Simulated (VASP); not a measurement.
# PtTe₂: relaxation of the cell

PtTe₂, P1 (no. 1), 3 atoms in the cell. PBE, relaxation of the cell; PAW potentials Pt, Te (PBE set).

The cell is changed on purpose: volume scaled by 1.06, cell strained at random, atoms moved.

## Input

INCAR.step1:
```
  PREC = Accurate
  ENCUT = 450
  EDIFF = 1E-7
  ISMEAR = 1
  SIGMA = 0.1
  LREAL = F
  LASPH = T
  NELM = 100
  ALGO = Normal
  LWAVE = F
  LCHARG = F
  IBRION = 2
  NSW = 60
  ISIF = 3
  EDIFFG = -0.002
  POTIM = 0.5
  ISYM = 0
  KPAR = 8
```

INCAR.step4, as INCAR.step1 but for:
```
- IBRION = 2
- NSW = 60
- ISIF = 3
- EDIFFG = -0.002
- POTIM = 0.5
+ NSW = 0
+ ISIF = 2
```

KPOINTS:
```
k-points
0
Gamma
  8 8 6
```

POSCAR.step1:
```
Te2Pt
1.0
    4.1056030000     -0.0118130000     -0.0050660000
   -2.0630320000      3.5852480000      0.0243620000
   -0.0065710000      0.0326930000      5.3262060000
Pt Te
1 2
Direct
    0.0075500000      0.0005210000     -0.0003330000
    0.6603910000      0.3346900000      0.7504390000
    0.3320590000      0.6647890000      0.2498940000
```

POSCAR.step4:
```
Te2Pt
1.0
    4.0920457365      0.0000729647     -0.0002337970
   -2.0460408474      3.5437333689      0.0003434178
    0.0000570998      0.0000238612      5.3334282590
Pt Te
1 2
Direct
    0.0000037744      0.0000036781      0.9999977553
    0.6666519456      0.3333604361      0.7452334179
    0.3333442800      0.6666358858      0.2547688268
```

Commands (each step's output is kept before the next begins):
```
cat potpaw_PBE.64/Pt/POTCAR potpaw_PBE.64/Te/POTCAR > POTCAR
cp INCAR.step1 INCAR
cp POSCAR.step1 POSCAR
mpirun -np 8 vasp_std > vasp.out
cp CONTCAR POSCAR
mpirun -np 8 vasp_std > vasp.out
cp CONTCAR POSCAR
mpirun -np 8 vasp_std > vasp.out
cp CONTCAR POSCAR
cp INCAR.step4 INCAR
cp POSCAR.step4 POSCAR
mpirun -np 8 vasp_std > vasp.out
```

## Result

- Volume (Å³/atom): 25.780
- Cell lengths a, b, c (Å): 4.0921, 4.0920, 5.3334
- Cell angles (degrees): 90.00, 90.00, 120.00
- Pressure in a fresh run at the final cell (GPa): -0.01
- Pressure printed at the end of the relaxation (GPa): -0.01
- Volume after each relaxation (Å³/atom): 25.778, 25.780, 25.780
- Ionic steps of each relaxation: 22 × 2 × 1
- Ionic steps, all stages: 26
- Electronic steps, all stages: 197

Limits: the start was distorted on purpose (volume up by 6 %, random strain, atoms moved at random), so the space group given is the start's and not the crystal's; the crystal is layered and the functional holds no dispersion, so the layer spacing and the volume aren't physical.

VASP 6.6.1 took 246 s on 8 cores (Intel Xeon 6975P-C (Granite Rapids)), a shared host.
